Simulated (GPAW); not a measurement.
Crystal: BaTiO3.

```
Ba Ti O
1.0
     3.99980    0.00000    0.00000
     0.00000    3.99980    0.00000
     0.00000    0.00000    4.01800
Ba Ti O
1 1 3
Cartesian
  0.0000 0.0000 0.0000
  1.9999 1.9999 1.9688
  0.0000 1.9999 2.0773
  1.9999 0.0000 2.0773
  1.9999 1.9999 0.0763
```

| Quantity | Value |
| --- | --- |
| Program | GPAW 26.7.0 |
| Task | relaxation of cell and atoms |
| Functional | TPSS |
| Potentials or basis | GPAW PAW data sets (gpaw-data 1.2.1) |
| Cutoff | 800 eV |
| Basis | pw |
| k mesh | 4 × 4 × 4 |
| Occupations | fermi-dirac, width 0.05 eV |
| Spin | no spin polarisation |

At the start: pressure 1.2 GPa; volume 12.86 Å³/atom.

Task: How do energy, volume and symmetry change on relaxing?

Result: Over 9 steps the energy falls by 2.3 meV/atom and the volume is 13.05 Å³/atom (+1.5 %); space group P4mm (No. 99, to 0.05 Å).

The path:
```
step  energy change (eV)  largest force (eV/Å)  pressure (GPa)  volume (Å³)
   1              0.0000                0.1904            1.16        64.28
   2             -0.0014                0.1594            1.08        64.33
   3             -0.0063                0.0559            0.50        64.73
   4             -0.0067                0.0519            0.39        64.78
   5             -0.0091                0.0519           -0.49        65.16
   6             -0.0095                0.0565           -0.57        65.20
   7             -0.0107                0.0833           -0.60        65.31
   8             -0.0113                0.0577           -0.38        65.30
   9             -0.0115                0.0411           -0.09        65.24
```

Final structure:
```yaml
crystal:
  lattice:
    - [3.99515, 0.00000, 0.00000]
    - [0.00000, 3.99515, 0.00000]
    - [0.00000, 0.00000, 4.08738]
  atoms:
    - { symbol: Ba, position: [0.00000, 0.00000, 0.99880] }
    - { symbol: Ti, position: [0.50000, 0.50000, 0.48146] }
    - { symbol: O, position: [0.00000, 0.50000, 0.51734] }
    - { symbol: O, position: [0.50000, 0.00000, 0.51734] }
    - { symbol: O, position: [0.50000, 0.50000, 0.02796] }
```

Caveat: the k mesh is coarse; the real-space grid changes only in steps as the cell moves; the PAW data sets were made with another functional, which shifts forces and pressure a little.

Time and hardware: the TPSS cell relaxation behind this (5 atoms in its input) took 19 min (wall time) on one thread of Intel Xeon Platinum 8488C (Sapphire Rapids). The host was shared with other jobs, which can slow a run.
